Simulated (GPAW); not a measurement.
Crystal: SiC (Moissanite 3C).

```
Si C
1.0
     3.08157    0.00000    0.00000
     1.54079    2.66872    0.00000
     1.54079    0.88957    2.51609
Si C
1 1
Direct
  0.00000 0.00000 0.00000
  0.75000 0.75000 0.75000
```

Base run:

```yaml
Program: GPAW 26.7.0
Functional: revPBE
Potentials_or_basis: the program's PAW data sets (release 1.2.1) made for this functional
Cutoff: 800 eV
Basis: pw
k_mesh: 10 × 10 × 10
Occupations: fermi-dirac, width 0.05 eV
Spin: no spin polarisation
```

Its results: band gap on the k mesh 1.35 eV, indirect (least direct gap 4.55 eV); pressure 7.0 GPa.

The run is repeated on the same cell with these changes: functional from revPBE to SCAN; potentials or basis from the program's PAW data sets (release 1.2.1) made for this functional to GPAW PAW data sets (gpaw-data 1.2.1). What comes out?

Band gap on the k mesh 1.70 eV, indirect (least direct gap 5.05 eV); pressure 0.2 GPa.

Caveats: the PAW data sets were made with another functional, which shifts forces and pressure a little (some runs).

Wall time of the runs with 2 atoms in the input: revPBE band structure, 30 s on one thread of Arm Neoverse V1; SCAN band structure, 2.6 min on one thread of Arm Neoverse N1. The times give a sense of scale, and aren't a controlled comparison. The hosts were shared with other jobs.
